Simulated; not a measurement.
# SiO2 (Ima2): a series of runs

One crystal, SiO2, is run at these levels: PBEsol+D3(BJ), PBE; tasks: relaxation of cell and atoms, single point.

Everything below comes from runs of the program. Logs are shortened: lines on timing, memory, paths and dates and some standing lists are left out, and cuts for length are marked.

### Step 1. The structure

Symmetry: Ima2, No. 46, orthorhombic system. Conventional cell: a = 10.217 Å, b = 7.958 Å, c = 4.957 Å, α = 90.00°, β = 90.00°, γ = 90.00°. Si (site symmetry 1) is surrounded by 4 O at 1.61 to 1.62 Å. Around O (site symmetry 2) lie 2 Si at 1.61 Å. O (site symmetry m) is surrounded by 2 Si at 1.62 Å. O (site symmetry 1) has 2 Si at 1.62 Å as nearest neighbours.

### Step 2. Relaxation of cell and atoms, PBEsol+D3(BJ)

input.yaml reads:

```yaml
crystal:
  lattice:
    - [-5.1085, 3.97895, 2.47825]
    - [5.1085, -3.97895, 2.47825]
    - [5.1085, 3.97895, -2.47825]
  atoms:
    - { symbol: Si, position: [0.1434, 0.89817, 0.04157] }
    - { symbol: Si, position: [0.8566, 0.10183, 0.95843] }
    - { symbol: Si, position: [0.1434, 0.60183, 0.74523] }
    - { symbol: Si, position: [0.8566, 0.39817, 0.25477] }
    - { symbol: O, position: [0.90569, 0.90569, 0.0] }
    - { symbol: O, position: [0.90569, 0.40569, 0.5] }
    - { symbol: O, position: [0.0339, 0.70843, 0.82547] }
    - { symbol: O, position: [0.88296, 0.20843, 0.17453] }
    - { symbol: O, position: [0.12464, 0.7359, 0.23008] }
    - { symbol: O, position: [0.50582, 0.89456, 0.76992] }
    - { symbol: O, position: [0.12464, 0.39456, 0.88874] }
    - { symbol: O, position: [0.50582, 0.2359, 0.11126] }
hamiltonian:
  xc: pbesol
  pseudopotentials: { kind: paw }
  dispersion: d3bj
kpoints:
  mp_grid: { grid: [6, 6, 6] }
scf:
  occupations: { method: fermi_dirac, width: 0.05 }
output:
  forces: true
  stress: true
  eigenvalues: true
  write_density: true
  write_potential: true
  elf: true
  volumetric_format: npy
relax:
  f_tol: 0.01
  max_steps: 40
  cell: { stress_tol: 0.05 }
```

Potentials or basis: built-in PAW.

Command:

```bash
> dft run input.yaml --threads 4 --pin off --max-ram 11264MiB --backend cpu --events-out ev --progress --plain --runs-dir out
```

Log:

```text
Warning: RAYON_NUM_THREADS=4 ignored (pool sized by the plan → 4); use --threads N
Engine: dft, aarch64-unknown-linux-gnu
Pseudopotentials: kind: paw
Pseudopotential: Si, paw, valence charge 4, recommended cutoff 420 eV (normal), Si.paw
Pseudopotential: O, paw, valence charge 6, recommended cutoff 420 eV (normal), O.paw
Functional definition: PBEsol
  exchange = pbesol_x
  correlation = pbesol_c
Crystal: 12 atoms, lattice volume = 201.496 Å³
Basis set: ecut = 420 eV, 3965 PW (Γ), exchange–correlation on 96×96×96 points (8 copies of the dense FFT grid, shifted against one another)
Bands: 44, of which v1, the nominal top of the filled ones, is band 32 counted from 1 (31 counted from 0)
Symmetry: 4 space group operations
Space group: Ima2 (ITA 46), of the structure as read, at distance tolerance 5.9e-5 Å
k-points: 46 of 216 (time reversal used)
Non-local potential: Si, projectors of the file, l = 0: 2, l = 1: 2, l = 2: 2
Non-local potential: O, projectors of the file, l = 0: 2, l = 1: 2, l = 2: 1
PAW form: soft (Blöchl's): semilocal exchange-correlation on the pseudo side does not see the compensation charge
PAW frozen core: Si, regenerated for the run's functional, and the local potential with it (the file was generated under x = pbe(κ = 0.804, μ = 0.2195149727645171), c = pbe(β = 0.06672455060314922))
PAW frozen core: O, regenerated for the run's functional, and the local potential with it (the file was generated under x = pbe(κ = 0.804, μ = 0.2195149727645171), c = pbe(β = 0.06672455060314922))
PAW one-centre angular grid: Si, 110 points (default); XC on 64 Gauss nodes
PAW one-centre angular grid: O, 110 points (default); XC on 64 Gauss nodes
Initial density: superposition of atomic densities (neutral atoms: chi_scale 0, normalization atom), corrected by the library's trained network
Initial wavefunctions: pseudopotential atomic-orbital guess
Functional: x = pbesol(κ = 0.804, μ = 0.12345679012345678), c = pbesol(β = 0.046)
SCF iter   1: F=—  HF=-6987.319209 eV  |F-HF|=—  |Δ(HF+E_count)|=         —  Δρ=1.00e-2  dr2=1.55e-1  ethr=1.77e-3  ⟨swp⟩=7.3  Hψ=10873  notcnv=0  defer=68
preconditioner: auto → Resta (q_TF=auto, 2.254 Å⁻¹)  ε∞=2.6  [insulator: Δε(μ)=5.646 eV  Ē_g=16.340 eV  σ=0.050 eV  W_gap=1.00  n_scr=44 (ndim 8)  ℏωp=20.9 eV  f_vac=0.319  D(μ)=0.00/eV (n_scr^D=0)  ε∞_Penn≈2.6  vacuum switching on, ρ_ref=1.9e-2 e/Å³]
SCF iter   2: F=—  HF=-6987.278848 eV  |F-HF|=—  |Δ(HF+E_count)|=   4.04e-2  Δρ=1.61e-3  dr2=2.13e-3  ethr=2.43e-4  ⟨swp⟩=2.9  Hψ=3974  notcnv=0  defer=208
SCF iter   3: F=—  HF=-6987.280107 eV  |F-HF|=—  |Δ(HF+E_count)|=   1.26e-3  Δρ=6.24e-4  dr2=5.54e-4  ethr=3.34e-6  ⟨swp⟩=2.1  Hψ=3245  notcnv=0  defer=208
SCF iter   4: F=—  HF=-6987.280355 eV  |F-HF|=—  |Δ(HF+E_count)|=   2.48e-4  Δρ=1.05e-4  dr2=1.77e-5  ethr=8.66e-7  ⟨swp⟩=2.0  Hψ=2783  notcnv=0  defer=208
SCF iter   5: F=—  HF=-6987.280219 eV  |F-HF|=—  |Δ(HF+E_count)|=   1.36e-4  Δρ=5.35e-5  dr2=3.93e-6  ethr=2.77e-8  ⟨swp⟩=2.2  Hψ=3410  notcnv=0  defer=208
SCF iter   6: F=—  HF=-6987.280219 eV  |F-HF|=—  |Δ(HF+E_count)|=   1.31e-7  Δρ=1.08e-5  dr2=1.67e-7  ethr=6.15e-9  ⟨swp⟩=2.0  Hψ=3061  notcnv=0  defer=208
SCF iter   7: F=-6987.280219 eV  HF=-6987.280219 eV  |F-HF|=5.47e-9  |Δ(HF+E_count)|=   1.91e-7  Δρ=1.64e-6  dr2=5.13e-9  ethr=1.56e-10  ⟨swp⟩=17.6  Hψ=15813  notcnv=0
SCF 1 converged in 7 iterations: F = -6987.280219 eV  dr2 = 5.13e-9
relax step   1: F+E_penalty+E_count = -6987.28021949 eV  Δ(F+E_penalty+E_count) = +0.000e0 eV  max|allowed force component| = 2.332e-1 eV/Å  Δτ_max = 0.0000 Å  P = +0.182 GPa  Ω = 201.496 Å³  (7 SCF iters, dr2 threshold 1.00e-7 eV, accepted)
Crystal: 12 atoms, lattice volume = 201.923 Å³
Basis set: ecut = 420 eV, 3961 PW (Γ), exchange–correlation on 96×96×96 points (8 copies of the dense FFT grid, shifted against one another)
Initial density: handed on by an earlier stage of this run
Initial wavefunctions: those handed on with the density
iter 1 solved again at ethr=2.30e-6 eV; its pass at ethr=3.10e-3 eV (dr2=1.47e-3 eV) is discarded
SCF iter   1: F=—  HF=-6987.289406 eV  |F-HF|=—  |Δ(HF+E_count)|=         —  Δρ=1.07e-3  dr2=1.57e-3  ethr=2.30e-6  ⟨swp⟩=2.6  Hψ=9345  notcnv=0
preconditioner: auto → Resta (q_TF=auto, 2.253 Å⁻¹)  ε∞=2.6  [insulator: Δε(μ)=5.746 eV  Ē_g=16.411 eV  σ=0.050 eV  W_gap=1.00  n_scr=44 (ndim 8)  ℏωp=20.9 eV  f_vac=0.318  D(μ)=0.00/eV (n_scr^D=0)  ε∞_Penn≈2.6  vacuum switching on, ρ_ref=2.0e-2 e/Å³]
SCF iter   2: F=—  HF=-6987.289023 eV  |F-HF|=—  |Δ(HF+E_count)|=   3.83e-4  Δρ=5.10e-4  dr2=3.09e-4  ethr=2.30e-6  ⟨swp⟩=2.1  Hψ=2940  notcnv=0
SCF iter   3: F=—  HF=-6987.288834 eV  |F-HF|=—  |Δ(HF+E_count)|=   1.89e-4  Δρ=2.13e-4  dr2=5.91e-5  ethr=4.82e-7  ⟨swp⟩=2.0  Hψ=3103  notcnv=0
[... 173 lines left out ...]
SCF converged after 6 iterations
Free energy (F): -6987.327662 eV
Harris-Foulkes:  -6987.327662 eV  (|F-HF|=8.19e-12)
Internal energy: -6987.327662 eV  (E = F + TS)
E sigma→0 (E₀):  -6987.327662 eV
Fermi energy:    2.547054 eV
--- Per-component energies (eV) ---
  E_band       = -462.687777
  E_kinetic    = 1604.232393
  E_local      = -5845.378038  (includes V_loc(G=0)·N_el)
  E_nonlocal   = 484.320762
  E_hartree    = 2270.722827
  E_xc         = -806.117893
  E_vxc        = -941.124293  (∫ρ·V_xc dr)
  E_paw        = -3223.700299  (= ΣΔE_a)
  E_vpaw       = -306.204711  (= ΣTr[D̂ρ^β])
  E_aug_tail   = 0.020750  (compensation charges beyond the density's cutoff)
  E_ewald      = -1470.900566
  E_disp       = -0.936144  (pairwise vdW)
  E_core_change = 0.408546  (= ΣΔE_core)
  E_smearing   = -0.000000  (= −TS)
  E_closure    = -0.000000  (closes the sum)
  Σ components = -6987.327662   (vs F -6987.327662, Δ=0.00e0)
--- Forces (eV/Å), atoms counted from 1 ---
  atom   1  Si     0.00283006    -0.00539155     0.00000336
  atom   2  Si    -0.00283006     0.00539155     0.00000336
  atom   3  Si    -0.00283006    -0.00539155     0.00000336
  atom   4  Si     0.00283006     0.00539155     0.00000336
  atom   5  O     -0.00000000     0.00000000     0.00000619
  atom   6  O      0.00000000     0.00000000     0.00000619
  atom   7  O     -0.00000000     0.00040995     0.00010157
  atom   8  O      0.00000000    -0.00040995     0.00010157
  atom   9  O      0.00010680     0.00074373    -0.00005717
  atom  10  O     -0.00010680    -0.00074373    -0.00005717
  atom  11  O     -0.00010680     0.00074373    -0.00005717
  atom  12  O      0.00010680    -0.00074373    -0.00005717
  max |Σ_I F_I| component: 3.04e-7 eV/Å
--- Stress (GPa, compression-positive) ---
       -0.045969       0.000000      -0.000000
        0.000000       0.033377       0.000000
       -0.000000       0.000000       0.015466
  P = ⅓ Tr σ = 0.0010 GPa (0.010 kbar)
--- Band table (eV; the first three rows and the last of 46) ---
  k-point 0: bands = ["-19.6910", "-18.7497", "-18.2685", "-18.1792", "-17.6388", "-17.5789", "-17.5758", "-17.5667", "-8.7543", "-8.4192", "-7.9846", "-5.9859", "-5.8953", "-5.6735", "-5.6389", "-5.1915", "-3.8761", "-3.2962", "-2.9489", "-2.7492", "-2.3950", "-2.2454", "-2.2437", "-2.1158", "-1.7412", "-1.7336", "-1.5541", "-1.3975", "-1.3957", "-0.9836", "-0.8409", "-0.6935", "5.3330", "8.6976", "8.7101", "8.7744", "8.9215", "9.1575", "9.3159", "9.3196", "9.5826", "10.0811", "10.4028", "10.7480"]
  k-point 1: bands = ["-19.6603", "-18.8368", "-18.3228", "-18.0697", "-17.6302", "-17.5825", "-17.5770", "-17.5622", "-8.9065", "-8.4762", "-7.7210", "-6.0284", "-5.8598", "-5.6790", "-5.6204", "-5.2351", "-3.8589", "-3.2981", "-2.9550", "-2.7355", "-2.3991", "-2.3275", "-2.2554", "-2.1235", "-1.8733", "-1.6843", "-1.6338", "-1.4186", "-1.2295", "-0.9753", "-0.8265", "-0.6502", "5.4945", "8.2090", "8.7118", "8.8177", "8.9289", "9.0904", "9.3154", "9.5746", "9.7897", "9.9911", "10.4111", "10.7390"]
  k-point 2: bands = ["-19.5819", "-19.0080", "-18.3497", "-17.9576", "-17.6110", "-17.5838", "-17.5793", "-17.5562", "-9.1390", "-8.4875", "-7.3494", "-6.1281", "-5.7765", "-5.6817", "-5.5796", "-5.3478", "-3.8155", "-3.3082", "-2.9412", "-2.7114", "-2.5792", "-2.3816", "-2.2395", "-2.1462", "-1.9542", "-1.7641", "-1.6505", "-1.4564", "-1.0449", "-0.9529", "-0.7787", "-0.5846", "5.9244", "7.4894", "8.6331", "8.8063", "8.9146", "9.2307", "9.3584", "9.7203", "9.9346", "9.9709", "10.3734", "10.8104"]
  k-point 45: bands = ["-19.2869", "-19.2419", "-18.7462", "-17.6165", "-17.5979", "-17.5872", "-17.5652", "-17.5429", "-9.7807", "-7.7554", "-6.7965", "-6.6292", "-6.0996", "-5.6720", "-5.4695", "-5.1692", "-3.7230", "-3.4721", "-2.9519", "-2.8745", "-2.5865", "-2.4764", "-2.3812", "-2.1566", "-1.9080", "-1.8883", "-1.6377", "-1.4702", "-1.1064", "-0.9151", "-0.4736", "-0.4618", "7.2267", "7.2377", "7.8746", "8.0134", "8.7053", "8.9027", "9.8845", "9.9509", "10.0721", "10.2506", "10.5421", "10.5745"]
--- Relaxed structure (13 steps of the walk, 13 accepted, 3 SCFs on fresh bases) ---
  F+E_penalty+E_count = -6987.32766168 eV   max|allowed force component| = 5.392e-3 eV/Å   (the final SCF, on the basis selected at the relaxed cell)
  cell:  # Å, volume = 209.6384 Å³
    - [-4.993331159817137, 4.1784977094485125, 2.511888623657374]
    - [4.993331159817137, -4.1784977094485125, 2.511888623657374]
    - [4.993331159817137, 4.1784977094485125, -2.511888623657374]
  atoms:
    - { symbol: Si, position: [0.14691697998154407, 0.903656342155302, 0.051199761354190354] }
    - { symbol: Si, position: [0.8524565808011116, 0.09571721862735341, 0.94880023864581] }
    - { symbol: Si, position: [0.1469169799815437, 0.5957172186273535, 0.743260637826242] }
    - { symbol: Si, position: [0.8524565808011116, 0.40365634215530194, 0.256739362173758] }
    - { symbol: O, position: [0.9228053245874361, 0.9228053245874361, -2.2947974170702225e-20] }
    - { symbol: O, position: [0.9228053245874361, 0.4228053245874362, 0.5] }
    - { symbol: O, position: [0.05498314670078737, 0.7165107455530936, 0.8384724011476941] }
    - { symbol: O, position: [0.8780383444053996, 0.21651074555309352, 0.16152759885230616] }
    - { symbol: O, position: [0.10009216153170694, 0.7363713333652784, 0.23057312582017006] }
    - { symbol: O, position: [0.5057982075451084, 0.8695190357115368, 0.7694268741798298] }
    - { symbol: O, position: [0.10009216153170694, 0.3695190357115369, 0.8637208281664285] }
    - { symbol: O, position: [0.5057982075451084, 0.23637133336527855, 0.13627917183357163] }
```

Wall time 3.5 min (4 threads of Arm Neoverse V1, shared host); peak memory 0.73 GiB.

What came out:

| Quantity | Value |
| --- | --- |
| Free energy | -6987.3277 eV |
| Relaxed volume | 17.47 Å³/atom |
| Relaxed cell | a = 6.979 Å, b = 6.979 Å, c = 6.979 Å, α = 88.63°, β = 106.44°, γ = 137.81° |
| Space group after relaxing (to 0.05 Å) | Ima2 (No. 46) |
| Energy gained by relaxing | 4.0 meV/atom |
| Ionic steps | 16 |
| Pressure after relaxing | 0.0 GPa |
| Largest force after relaxing | 0.006 eV/Å |
| Band gap on the k mesh | 5.76 eV, indirect (least direct gap 6.03 eV) |

Forces on the atoms (eV/Å):
```
Si   0.003 -0.005  0.000
Si  -0.003  0.005  0.000
Si  -0.003 -0.005  0.000
Si   0.003  0.005  0.000
O    0.000  0.000  0.000
O    0.000  0.000  0.000
O    0.000  0.000  0.000
O    0.000  0.000  0.000
O    0.000  0.001  0.000
O    0.000 -0.001  0.000
O    0.000  0.001  0.000
O    0.000 -0.001  0.000
```

The path:
```tsv
step	energy change (eV)	largest force (eV/Å)	volume (Å³)
1	0.0000	0.2580	201.50
2	-0.0086	0.1865	201.92
3	-0.0231	0.0824	203.81
4	-0.0210	0.0435	205.81
5	-0.0199	0.0313	206.55
6	-0.0203	0.0424	206.41
7	-0.0201	0.0005	206.54
8	-0.0415	0.0015	206.54
9	-0.0398	0.0048	208.10
10	-0.0378	0.0168	208.91
11	-0.0379	0.0141	208.86
12	-0.0380	0.0004	208.84
13	-0.0466	0.0010	208.84
14	-0.0458	0.0033	209.30
15	-0.0449	0.0061	209.64
16	-0.0474	0.0061	209.64
```

Final structure:
```
Si O
1.0
    -4.99333    4.17850    2.51189
     4.99333   -4.17850    2.51189
     4.99333    4.17850   -2.51189
Si O
4 8
Direct
  0.14692 0.90366 0.05120
  0.85246 0.09572 0.94880
  0.14692 0.59572 0.74326
  0.85246 0.40366 0.25674
  0.92281 0.92281 0.00000
  0.92281 0.42281 0.50000
  0.05498 0.71651 0.83847
  0.87804 0.21651 0.16153
  0.10009 0.73637 0.23057
  0.50580 0.86952 0.76943
  0.10009 0.36952 0.86372
  0.50580 0.23637 0.13628
```

Caveat: the plane-wave basis is chosen anew once the cell has moved, so the energies of steps on either side of that aren't comparable; the pressure holds a Pulay correction of +0.5 GPa for the finite cutoff; the PAW data sets come from PBE, with cores solved anew for the run's functional, which leaves a small shift of forces and pressure. Zero-point motion and thermal expansion aren't in these numbers.

(Part 1 of 2 ends here.)
